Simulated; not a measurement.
The system is TiSe2.

```xyz
3
Lattice="3.5360 0.0000 0.0000 -1.7680 3.0623 0.0000 0.0000 0.0000 6.0040" Properties=species:S:1:pos:R:3 pbc="T T T"
Se    1.7680    1.0208    4.4718
Se    0.0000    2.0415    1.5322
Ti    0.0000    0.0000    0.0000
```

| Quantity | Value |
| --- | --- |
| Program | unnamed code |
| Task | relaxation of cell and atoms |
| Functional | BLYP |
| Dispersion | D3(BJ) |
| Potentials or basis | built-in PAW |
| Cutoff | 420 eV (not typed: the program's choice for these potentials) |
| k mesh | 9 × 9 × 5 |
| Occupations | fermi-dirac, width 0.05 eV |
| Spin | no spin polarisation |

At the start: volume 21.67 Å³/atom.

Task: Where does the relaxation end?

Result: It ends after 6 steps and the volume is 20.48 Å³/atom (-5.5 %); space group P-3m1 (No. 164, to 0.05 Å).

The path:
```
step  energy change (eV)  largest force (eV/Å)  volume (Å³)
   1              0.0000                0.2036        65.01
   2             -0.0314                0.0364        62.48
   3             -0.0355                0.0790        61.22
   4             -0.0361                0.0032        61.34
   5             -0.0362                0.0002        61.43
   6             -0.0357                0.0002        61.43
```

Final structure:
```cif
data_structure
_symmetry_space_group_name_H-M 'P 1'
_symmetry_Int_Tables_number 1
_cell_length_a 3.5081
_cell_length_b 3.5081
_cell_length_c 5.7638
_cell_angle_alpha 90.000
_cell_angle_beta 90.000
_cell_angle_gamma 120.000
_cell_volume 61.43
loop_
_atom_site_label
_atom_site_type_symbol
_atom_site_fract_x
_atom_site_fract_y
_atom_site_fract_z
_atom_site_occupancy
Se1 Se 0.66667 0.33333 0.73266 1
Se2 Se 0.33333 0.66667 0.26734 1
Ti1 Ti 0.00000 0.00000 0.00000 1
```

Caveat: the plane-wave basis is chosen anew once the cell has moved, so the energies of steps on either side of that aren't comparable; the PAW data sets come from PBE, with cores solved anew for the run's functional, which leaves a small shift of forces and pressure.

The BLYP+D3(BJ) cell relaxation behind this (3 atoms in its input) took 91 s on 2 threads of Intel Xeon at 2.5 GHz (Skylake/Cascade Lake), with a peak memory of 0.45 GiB. Launch command: `dft run input.yaml --threads 2 --pin off --max-ram 5632MiB --backend cpu --events-out ev --progress --plain --runs-dir out`. The host was shared, and the program was a development build.
